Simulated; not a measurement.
# NiCl2 (R-3m): the held moment from field and pressure

Geometry: a structure as deposited in COD (the entry's cell lengths or inner coordinates differ somewhat from later room-temperature determinations); nothing is relaxed.

Functional, mesh and filling: PBE, 11×11×11 k mesh, Fermi–Dirac smearing of 0.08 eV. PAW means the program on its default frozen-core files. Site moments are integrated in spheres about the atoms.

The input and its command:

```yaml
crystal:
  lattice:
    - [1.7715, 1.0227760019, 5.7783333333]
    - [-1.7715, 1.0227760019, 5.7783333333]
    - [0.0, -2.0455520037, 5.7783333333]
  atoms:
    - { symbol: Ni, position: [0.0, 0.0, 0.0], spin: 1.5 }
    - { symbol: Cl, position: [0.25, 0.25, 0.25] }
    - { symbol: Cl, position: [0.75, 0.75, 0.75] }
magnetization:
  spin_polarized: true
kpoints:
  mp_grid: { grid: [11, 11, 11] }
scf:
  occupations: { method: fermi_dirac, width: 0.08 }
  lower_state_search: "off"
hamiltonian:
  xc: pbe
  pseudopotentials: { kind: paw }
output:
  forces: true
  stress: true
  eigenvalues: true
  populations: true
  dos: { projected: true, de: 0.1, e_range: [-8, 5] }
  write_density: true
  write_potential: true
  elf: true
  volumetric_format: npy
```

Command: `dft run input.yaml --threads 2 --pin off --max-ram 6144MiB --backend cpu --events-out ev --progress --plain --runs-dir out`

The free run ends with 2.00 μB per cell. Further runs hold the cell's moment M by two Fermi levels; B is half their difference over μB, positive where the field raises M. Some of them:

```tsv
M (μB/cell)	B (T)	ΔF over the free run (meV/cell)	pressure (GPa)
0.50	-3843	641.6	-5.9
2.20	44131	478.3	-3.9
2.70	49068	1839.0	-1.3
```

Question: Another run of the series gave B (T) = -8711, ΔF over the free run (meV/cell) = 297.5, pressure (GPa) = -5.2. Which moment was held?
A. 1.40
B. 2.40
C. 1.00
D. 1.70

Answer: A. M (μB/cell) = 1.40.

Question: Another run of the series gave B (T) = -7040, ΔF over the free run (meV/cell) = 481.8, pressure (GPa) = -5.5. Which moment was held?
A. 2.40
B. 1.40
C. 1.70
D. 1.00

Answer: D. M (μB/cell) = 1.00.

The whole series:

```json
{"M (μB/cell)": "0.50", "B (T)": "-3843", "ΔF over the free run (meV/cell)": "641.6", "pressure (GPa)": "-5.9"}
{"M (μB/cell)": "1.00", "B (T)": "-7040", "ΔF over the free run (meV/cell)": "481.8", "pressure (GPa)": "-5.5"}
{"M (μB/cell)": "1.40", "B (T)": "-8711", "ΔF over the free run (meV/cell)": "297.5", "pressure (GPa)": "-5.2"}
{"M (μB/cell)": "1.70", "B (T)": "-9066", "ΔF over the free run (meV/cell)": "141.6", "pressure (GPa)": "-4.9"}
{"M (μB/cell)": "2.20", "B (T)": "44131", "ΔF over the free run (meV/cell)": "478.3", "pressure (GPa)": "-3.9"}
{"M (μB/cell)": "2.40", "B (T)": "46724", "ΔF over the free run (meV/cell)": "1005.4", "pressure (GPa)": "-2.9"}
{"M (μB/cell)": "2.70", "B (T)": "49068", "ΔF over the free run (meV/cell)": "1839.0", "pressure (GPa)": "-1.3"}
```

The runs typed with the search for lower states off end where their start leads. None of this fixes the real material's magnetic order: only patterns that fit the cell were computed, at zero temperature, with a functional that can overstate moments.

Run times: 8 timed runs behind this (inputs of 3 atoms) needed 21 to 55 s of wall time each (median 36 s), on 2 threads of Arm Neoverse V1. The hosts were shared, so the times are rough. The program was a development build.
